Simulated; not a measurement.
Crystal: PbSe (Clausthalite).

```
Pb Se
1.0
     0.00000    3.06065    3.06065
     3.06065    0.00000    3.06065
     3.06065    3.06065    0.00000
Pb Se
1 1
Cartesian
  0.0000 0.0000 0.0000
  3.0606 3.0606 3.0606
```

Base run:

| Item | Value |
| --- | --- |
| Program | unnamed code |
| Functional | LDA |
| Potentials or basis | all-electron LAPW, scalar-relativistic |
| Cutoff | 188 eV (chosen from the basis error) |
| Basis error allowed | 0.001 eV/atom |
| k mesh | 8 × 8 × 8 |
| Occupations | fermi-dirac, width 0.05 eV |
| Spin | no spin polarisation |

Its results: band gap on the k mesh 0.18 eV, direct; pressure -2.1 GPa.

Q: The run is repeated on the same cell with these changes: functional from LDA to r2SCAN. What comes out?

A: Band gap on the k mesh 0.58 eV, direct; pressure 1.5 GPa.

r2SCAN gives the wider gap, since meta-GGAs in the generalised Kohn-Sham scheme recover part of the derivative discontinuity.

Caveats: spin-orbit coupling is left out, which as a rule narrows the gap of such compounds by several tenths of an eV.

Wall times with 2 atoms in the input: LDA band structure, 16 s on one thread of Arm Neoverse V1; r2SCAN band structure, 17 s on one thread of Intel Xeon Platinum 8259CL (Skylake/Cascade Lake). This isn't a like-for-like benchmark. The hosts were shared, so the times are rough. The program was a development build.
